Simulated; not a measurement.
**LuAu, one cell by several methods**

```xyz
2
Lattice="3.4966 0.0000 0.0000 0.0000 3.4966 0.0000 0.0000 0.0000 3.4966" Properties=species:S:1:pos:R:3 pbc="T T T"
Lu    1.7483    1.7483    1.7483
Au    0.0000    0.0000    0.0000
```

Atoms are numbered in the order listed.

The cell is the one relaxed in the Materials Project (mp-11249), not relaxed further here; entries there can be hypothetical.

No spin–orbit coupling, which matters for the heavy atoms here.

Methods: DFT, PBE, PAW with the program's default frozen-core files, scalar-relativistic; DFT, PBE, all-electron PAW with datasets made for the crystal, scalar-relativistic; DFT, PBE, all-electron LAPW, scalar-relativistic.

For PAW: a Γ-centred 12×12×12 k mesh, Fermi–Dirac smearing of 0.05 eV, cutoff 420 eV, no spin polarisation. The crystal-made all-electron datasets (AE datasets) take a cutoff of 340 eV at this cell. LAPW targets a basis error of 0.5 meV/atom. The runs share mesh, smearing and spin set-up. Plane-wave (PAW) pressures include the program's estimate of the Pulay term.

Stress and pressure are positive in compression.

Levels count from the Fermi level.

```tsv
quantity	PAW	AE datasets	LAPW
pressure (GPa)	3.16	3.17	3.17
highest filled level at M (eV)	-0.097	-0.097	-0.097
lowest empty level at M (eV)	1.553	1.554	1.554
highest filled level at X (eV)	-2.991	-2.991	-2.991
lowest empty level at X (eV)	0.207	0.207	0.207
```

Cost: 3 timed runs behind this (inputs of 2 atoms) took 15 to 70 s of wall time each, on one thread (processor not recorded). The program was a development build.
